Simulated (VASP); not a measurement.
Runs of VASP 6.6.1 on Ca3PbO. The structure is cubic, space group Pm-3m (No. 221). Conventional cell: a = 4.847 Å, b = 4.847 Å, c = 4.847 Å, α = 90.00°, β = 90.00°, γ = 90.00°. Pb (site symmetry m-3m) is surrounded by 12 Ca at 3.43 Å. Around Ca (site symmetry 4/mmm) lie 2 O at 2.42 Å. O (site symmetry m-3m) has 6 Ca at 2.42 Å as nearest neighbours. 

| task | potentials or basis | cell | cutoff (eV) | smearing | gap on the mesh (eV) | pressure (GPa) | relaxed volume (Å³/atom) |
| --- | --- | --- | --- | --- | --- | --- | --- |
| relaxation of cell and atoms | VASP PAW PBE potentials, release 64 (Pb_d, Ca_sv, O) | relaxed | 600 | fermi-dirac 0.05 eV | none | 0.0 | (a) |
| relaxation of cell and atoms | VASP PAW PBE potentials, release 64 (Pb, Ca_pv, O) | relaxed | 580 | fermi-dirac 0.05 eV | none | -0.1 | 23.24 |
| single point | VASP PAW PBE potentials, release 64 (Pb_d, Ca_sv, O) | as given | 520 | gaussian 0.015 eV | none | 1.0 | - |
| relaxation of cell and atoms | VASP PAW PBE potentials, release 64 (Pb_d_GW, Ca_sv_GW, O_GW) | relaxed | 680 | fermi-dirac 0.05 eV | none | -0.1 | 23.09 |
| relaxation of cell and atoms | VASP PAW PBE potentials, release 64 (Pb_d_GW, Ca_sv_GW, O_GW) | relaxed | 630 | fermi-dirac 0.05 eV | none | 0.0 | 23.06 |
| band structure | VASP PAW PBE potentials, release 64 (Pb_d, Ca_sv, O) | as given | 520 | fermi-dirac 0.05 eV | - | 1.0 | - |

Alike in all rows: level PBE; no spin polarisation; k mesh 6 × 6 × 6.

Question: Fill in the values left out.

Answer: (a) 23.21.

Caveats: spin-orbit coupling is left out, which moves the levels of the heavy elements (some runs).

A k mesh can miss the band edges, and the runs leave out spin-orbit coupling on Pb.

A gap of «none» marks a metal or a gap under the smearing width.

The runs don't all hold the same shells in valence.

Wall-clock times with 5 atoms in the input: PBE single point, 1.8 min; PBE cell relaxation (4 runs), 1.9 to 4.4 min each; PBE band structure, 4.5 min. They ran on one MPI rank of Intel Xeon Platinum 8259CL (Skylake/Cascade Lake). Launch command: `mpirun -np 1 vasp_std > vasp.out`. This isn't a like-for-like benchmark. The hosts were shared, so the times are rough.
